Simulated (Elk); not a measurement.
The cell is COD entry 9008714, as deposited and not checked against the literature; nothing was relaxed.

A run on SmAs: DFT, PBE, all-electron APW+lo, Dirac cores, scalar-relativistic bands (Elk 11.2.3 with local patches). The input:

```
tasks
  0
  110
  115
  15

xctype
  20

rgkmax
  8.0

gmaxvr
  16.0

lmaxapw
  10

lmaxo
  8

lmaxi
  3

nrmtscf
  2.0

nempty
  8

epspot
  1e-06

epsengy
  1e-05

maxscl
  60

hmaxvr
  6.0

swidth
  0.002

mixtype
  0

beta0
  0.05

reducebf
  0.5

spinpol
  .true.

tforce
  .true.

spincore
  .true.

sppath
  './'

avec
  0.00000000000 5.59453419195 5.59453419195
  5.59453419195 0.00000000000 5.59453419195
  5.59453419195 5.59453419195 0.00000000000

atoms
  2
  'Sm.in'
  1
  0.000000000000 0.000000000000 0.000000000000   0.000 0.000 1.000
  'As.in'
  1
  0.500000000000 0.500000000000 0.500000000000   0.000 0.000 0.000

ngridk
  10 10 10
```

Total energy and RMS change of the potential by loop (first and last loops):

```csv
loop,E (Ha),RMS ΔV (Ha)
1,-12691.191599,–
2,-12694.909934,3.20e+00
3,-12695.747914,3.03e+00
4,-12696.278592,2.88e+00
5,-12696.691909,2.73e+00
53,-12696.029487,2.33e-01
54,-12696.025687,2.21e-01
55,-12696.022078,2.10e-01
56,-12696.018649,2.00e-01
57,-12696.015392,1.90e-01
58,-12696.012298,1.80e-01
59,-12696.009360,1.71e-01
60,-12696.006570,–
```

Did this run give a result to trust?

No. The loop stopped after 60 iterations without meeting its targets: with linear mixing, beta0 = 0.05 the potential settles too slowly.

The Elk run behind this (2 atoms in its input) lasted 35 min of wall time on one thread (processor not recorded).
